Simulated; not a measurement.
**ZrTi3: what symmetry allows forces and stress to be**

```yaml
crystal:
  lattice:
    - [6.10320, 0.00000, 0.00000]
    - [-3.05160, 5.28553, 0.00000]
    - [0.00000, 0.00000, 4.36211]
  atoms:
    - { symbol: Zr, position: [0.66667, 0.33333, 0.25000] }
    - { symbol: Zr, position: [0.33333, 0.66667, 0.75000] }
    - { symbol: Ti, position: [0.37577, 0.18789, 0.75000] }
    - { symbol: Ti, position: [0.81211, 0.18789, 0.75000] }
    - { symbol: Ti, position: [0.81211, 0.62423, 0.75000] }
    - { symbol: Ti, position: [0.62423, 0.81211, 0.25000] }
    - { symbol: Ti, position: [0.18789, 0.81211, 0.25000] }
    - { symbol: Ti, position: [0.18789, 0.37577, 0.25000] }
```

Computed with an electronic-structure code, DFT PBE, scalar-relativistic, plane waves, PAW.

Cutoff 420 eV; k points 6×6×8 on the computed 8-atom cell (Γ-centred); Gaussian smearing, width 0.10 eV; no spin polarisation.

This distorted cell has space group P6_3/mmc, with 24 operations.

Without a calculation: in which directions can each atom feel a force?

A force must be left unchanged by every operation that keeps its atom in place, so it lies in the space that those operations leave fixed. Atoms that the group maps onto each other feel forces of one size.
```csv
atom,site symmetry,operations at the site,equivalent to atom,allowed force (Cartesian)
Zr1,-6m2,12,1,none
Zr2,-6m2,12,1,none
Ti3,mm2,4,3,"along (0.87, 0.50, 0.00)"
Ti4,mm2,4,3,"along (0.87, -0.50, 0.00)"
Ti5,mm2,4,3,"along (0.00, 1.00, 0.00)"
Ti6,mm2,4,3,"along (0.87, 0.50, 0.00)"
Ti7,mm2,4,3,"along (0.87, -0.50, 0.00)"
Ti8,mm2,4,3,"along (0.00, 1.00, 0.00)"
```

That leaves 1 independent force component of 24. A relaxation in this cell that keeps the symmetry moves the atoms in these directions alone.

And the stress tensor?

It must be invariant under the point group, which leaves 2 independent components: yz, xz, xy vanish; xx = yy.

Do the computed values obey this?

Yes. Forces (eV/Å):
```
Zr1  0.000  0.000  0.000
Zr2  0.000  0.000  0.000
Ti3 -2.207 -1.274  0.000
Ti4  2.207 -1.274  0.000
Ti5  0.000  2.548  0.000
Ti6  2.207  1.274  0.000
Ti7 -2.207  1.274  0.000
Ti8  0.000 -2.548  0.000
```

Stress (GPa, compression positive, xx yy zz yz xz xy): 10.95 10.95 27.14 0.00 0.00 0.00. The program imposes the same operations on density, forces and stress, so this confirms the analysis and is no independent test of the calculation.

Cost: 1 run of about 0.27 core-minutes, on Arm Neoverse V2 (shared hosts).